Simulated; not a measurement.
**W: a surface, (110), 5 layers**

Aim: cut a slab of W (110), 5 layers from the relaxed bulk, relax it, and get surface energy and work function. The runs shown use PAW. Its runs: bulk cell relaxed (PAW); bulk in the slab's orientation (PAW); the reference run (PAW); atoms relaxed (PAW); field of 0.2 V/Å along the normal (PAW); no images along the normal (PAW); core holes in 4f of W (PAW).

Program: an electronic-structure code. Level of theory: DFT, r2SCAN, PAW with the program's default frozen-core files, scalar-relativistic. These are calculated values, not measurements.

## 1. The system as given

It takes space group Im-3m (No. 229, cubic). The conventional cell has a = 3.157 Å, b = 3.157 Å, c = 3.157 Å, α = 90.00°, β = 90.00°, γ = 90.00°. W (site symmetry m-3m) has 8 W at 2.73 Å as nearest neighbours.

As a file:

```cif
data_structure
_symmetry_space_group_name_H-M 'Im-3m'
_symmetry_Int_Tables_number 229
_cell_length_a 3.1568
_cell_length_b 3.1568
_cell_length_c 3.1568
_cell_angle_alpha 90.000
_cell_angle_beta 90.000
_cell_angle_gamma 90.000
_cell_volume 31.46
loop_
_atom_site_label
_atom_site_type_symbol
_atom_site_symmetry_multiplicity
_atom_site_Wyckoff_symbol
_atom_site_fract_x
_atom_site_fract_y
_atom_site_fract_z
_atom_site_occupancy
W1 W 2 a 0.00000 0.00000 0.00000 1
```

The file gives the conventional cell by its symmetry; the runs use the cell typed in the input.

## 2. Bulk cell relaxed, PAW

The input, input.yaml:

```yaml
crystal:
  lattice:
    - [-1.5784212184, 1.5784212184, 1.5784212184]
    - [1.5784212184, -1.5784212184, 1.5784212184]
    - [1.5784212184, 1.5784212184, -1.5784212184]
  atoms:
    - { symbol: W, position: [0.0, 0.0, 0.0] }
kpoints:
  mp_grid: { grid: [19, 19, 19] }
scf:
  occupations: { method: fermi_dirac, width: 0.05 }
hamiltonian:
  xc: r2scan
  pseudopotentials: { kind: paw }
output:
  forces: true
  stress: true
relax:
  f_tol: 0.005
  max_steps: 40
  cell: {}
```

Command:

```console
$ dft run input.yaml --threads 2 --pin off --max-ram 4096MiB --backend cpu --events-out ev --progress --plain --runs-dir out
```

After this run come: Bulk in the slab's orientation, PAW; Slab as cut, PAW; Atoms relaxed, PAW; Field of 0.2 V/Å along the normal, PAW; No images along the normal, PAW; Core holes in 4f of W, PAW.

Before running it: what results should come out? Wanted: surface energy; work function; outer layer spacing; core-level shifts among the layers.

The runs gave:

| quantity | value |
| --- | --- |
| surface energy (PAW, relaxed) | 3.57 J/m² |
| work function (PAW, relaxed) | 4.85 eV |
| outer layer spacing (PAW) | 2.24 → 2.16 Å |
| core-level shifts among the layers (PAW holes) | W1 +0.00, W2 +0.36, W3 +0.31 eV |

What this shows: By PAW the surface costs 3.64 J/m² as cut and 3.57 J/m² relaxed. The outermost spacing changes by -3.7 % (PAW). The field of 0.2 V/Å along the normal induces a dipole of 0.100 e·Å per cell (PAW). Thickness wasn't converged, and no reconstruction was sought. Spin-orbit coupling is left out, though the cell holds W; in elements this heavy it can shift bands and gaps by tenths of an eV.

**Sources of the measured values.**

α-Tungsten is a body-centred cubic metal (Im-3m) whose partly filled 5d band binds it strongly, making it stiff and slow to expand on heating.

Synchrotron diffraction with Rietveld refinement gives a = 3.16047 ± 0.00006 Å for as-printed pure tungsten and 3.16162 ± 0.00004 Å for the tungsten matrix of an as-printed alloy with 0.5 ZrC, which has the larger microstrain [1]. Both lie 0.1–0.2 % below the usual room-temperature constant, far outside the fit errors. Thermal and zero-point expansion together make the room-temperature constant roughly 0.005 Å larger than a static one, so this offset matters in a comparison.

In a 20 nm film between HfO₂ layers on sapphire, the (110) spacing was 0.2252 nm at 1520 °C and 0.2239 nm after cooling to room temperature, with almost all the stress released [6]. Before that relaxation, the same kind of film expanded by 4 × 10⁻⁶ K⁻¹ up to 200 °C, which the source finds in good agreement with bulk tungsten [6]. Substrate curvature gives a mean of 5.1 × 10⁻⁶ K⁻¹ for a nanocrystalline film on silicon, in a study that finds expansion to depend on nanostructure [7]. The two coefficients also differ in direction, out of plane for the first and in plane for the second, and in temperature range.

Surface Brillouin spectroscopy on bulk polycrystalline tungsten, analysed as isotropic, gives E = 387 ± 17 GPa, G = 152.5 ± 4.5 GPa, K = 307 ± 16 GPa and a Poisson ratio of 0.288 ± 0.001, with K bounded above by the literature value [3]. An earlier static compression to 200 GPa, quoted in [2], also gives 307 GPa, with a pressure derivative of 4.53. Because of the bound, the match in K is weak confirmation. A sputtered layer squeezed between diamond micro-anvils reached a = 2.6659 ± 0.0015 Å, from which two equations of state give 423–516 GPa [2]. That point therefore cannot test an equation of state independently.

Hard X-ray photoemission at 5.93 keV on an argon-sputtered polycrystalline foil places the core levels, each to ± 0.05 eV, at 31.3 and 33.5 eV (4f₇/₂, 4f₅/₂), 36.9 and 47.6 eV (5p₃/₂, 5p₁/₂), 75.2 eV (5s), 243.4 and 255.9 eV (4d₅/₂, 4d₃/₂), 1806.3 and 1868.4 eV (3d₅/₂, 3d₃/₂), 2277.5 and 2571.3 eV (3p₃/₂, 3p₁/₂) and 2817.3 eV (3s) [4]. Soft X-ray positions differ by up to 0.3 eV, and the 3p and 3s lines are more than 10 eV wide [4]. An earlier Au Mα measurement, quoted in [4], put 3d₅/₂ at 1807.6 eV. These energies include relaxation around the core hole; semi-local Kohn–Sham eigenvalues lie shallower.

With the metal's L₃ edge set at 10206 eV, the 2p₃/₂ → 5d resonance of a metal disc peaks at 10208 eV, and an emission feature near −35 eV relative to the Fermi energy is assigned to the 4f orbitals alongside a calculated density of states [5]. The photoemission 4f energies are the sharper reference.

Sources

[1] "Alloying Effects on the Microstructure and Properties of Laser Additively Manufactured Tungsten Materials" (2023, arXiv:2311.02034)
[2] "Rapid Growth of Nanocrystalline Diamond on Single Crystal Diamond for Studies on Materials under Extreme Conditions" (2018, doi:10.1038/s41598-018-19915-9)
[3] "Amorphous, ultra-nano- and nano-crystalline tungsten-based coatings grown by Pulsed Laser Deposition: mechanical characterization by Surface Brillouin Spectroscopy" (2017, arXiv:1710.07581)
[4] "Lifetime effects and satellites in the photoelectron spectrum of tungsten metal" (2021, arXiv:2109.04761)
[5] "Comparative study of the around-Fermi electronic structure of 5d metals and metal-oxides by means of high-resolution X-ray emission and absorption spectroscopies" (2020, doi:10.1107/S1600577520003690)
[6] "Structural degradation of tungsten sandwiched in hafnia layers determined by in-situ XRD up to 1520 °C" (2021, doi:10.1038/s41598-021-82821-0)
[7] "Coefficient of thermal expansion of nanostructured tungsten based coatings assessed by thermally induced substrate curvature method" (2017, arXiv:1710.08183)

Timing: 7 timed runs behind this took 3.8 s to 2 min of wall time each (median 19 s), on 2 threads of Intel Xeon 6975P-C (Granite Rapids). The hosts were shared, so the times are rough. The program was a development build.
